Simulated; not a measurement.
Relaxing magnesium (hcp)

These are results of DFT, BLYP, plane waves (420 eV) with PAW, scalar-relativistic, not measurements. The PAW files were generated under PBE, with cores re-solved for the functional.

k-point mesh 11×11×6, Fermi-Dirac smearing 0.1 eV, no spin polarisation. Cell and atoms relax.

Starting structure:

```yaml
crystal:
  lattice:
    - [3.20927, 0.00000, 0.00000]
    - [-1.60464, 2.77931, 0.00000]
    - [0.00000, 0.00000, 5.21033]
  atoms:
    - { symbol: Mg, position: [0.33333, 0.66667, 0.25000] }
    - { symbol: Mg, position: [0.66667, 0.33333, 0.75000] }
```

Q: What cell does the relaxation end in?

A: P6_3/mmc with a = 3.216 Å, c = 5.229 Å (c/a = 1.626); 23.42 Å³ per atom against 23.24 at the start (0.8 %).

Q: How much energy does the relaxation gain?

A: 0.2 meV per atom.

Path of the relaxation (the plane waves are chosen anew near the end, which can shift the energy a little):

```
step  E − E(final) (meV/atom)  V (Å³/atom)  P (GPa)  max force (eV/Å)
   0                     0.15       23.237     0.26             0.000
   1                     0.02       23.372     0.07             0.000
   2                     0.00       23.422     0.00             0.000
   3                     0.00       23.422     0.00             0.000
```

Timing: a run of the BLYP relaxation behind this (2 atoms in its input) took 1.2 s on 4 threads (processor not recorded). The program was a development build.
